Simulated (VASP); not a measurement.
A run of VASP 6.6.1 is set up as follows.

The input INCAR:

```
SYSTEM = BaO2
PREC = Accurate
ENCUT = 600
EDIFF = 1E-6
ISMEAR = -1
SIGMA = 0.05
LREAL = .FALSE.
LASPH = .TRUE.
NELM = 80
ALGO = Fast
ISIF = 3
LWAVE = .FALSE.
LCHARG = .FALSE.
IBRION = 2
NSW = 60
EDIFFG = -0.01
```

The input KPOINTS:

```
Automatic mesh
0
G
  10 10 10
  0 0 0
```

File POSCAR:

```
BaO2
1.0
   -1.9008000000      1.9008000000      3.3893000000
    1.9008000000     -1.9008000000      3.3893000000
    1.9008000000      1.9008000000     -3.3893000000
Ba O
1 2
Direct
    0.0000000000      0.0000000000      0.0000000000
    0.6093000000      0.6093000000      0.0000000000
    0.3907000000      0.3907000000      0.0000000000
```

Potentials or basis: VASP PAW LDA potentials, release 64 (Ba_sv, O).

Command:

```console
$ cat potpaw_LDA.64/Ba_sv/POTCAR potpaw_LDA.64/O/POTCAR > POTCAR
$ mpirun -np 1 vasp_std > vasp.out
```

Predict the space group after relaxing (to 0.05 Å).

I4/mmm (No. 139).

Predict the band gap on the k mesh.

1.87 eV, direct.

Estimate the relaxed cell.

a = 4.282 Å, b = 4.282 Å, c = 4.282 Å, α = 127.87°, β = 127.87°, γ = 76.84°.

Final structure:
```
Ba O
1.0
    -1.88167    1.88167    3.35497
     1.88167   -1.88167    3.35497
     1.88167    1.88167   -3.35497
Ba O
1 2
Direct
  0.00000 0.00000 0.00000
  0.60926 0.60926 0.00000
  0.39074 0.39074 0.00000
```

Caveat: spin-orbit coupling is left out, which moves the levels of the heavy elements. A k mesh can miss the band edges.

Cost: the LDA cell relaxation behind this (3 atoms in its input) took 11 min of wall time on one MPI rank of Intel Xeon Platinum 8259CL (Skylake/Cascade Lake). The host was shared, so the time is rough.
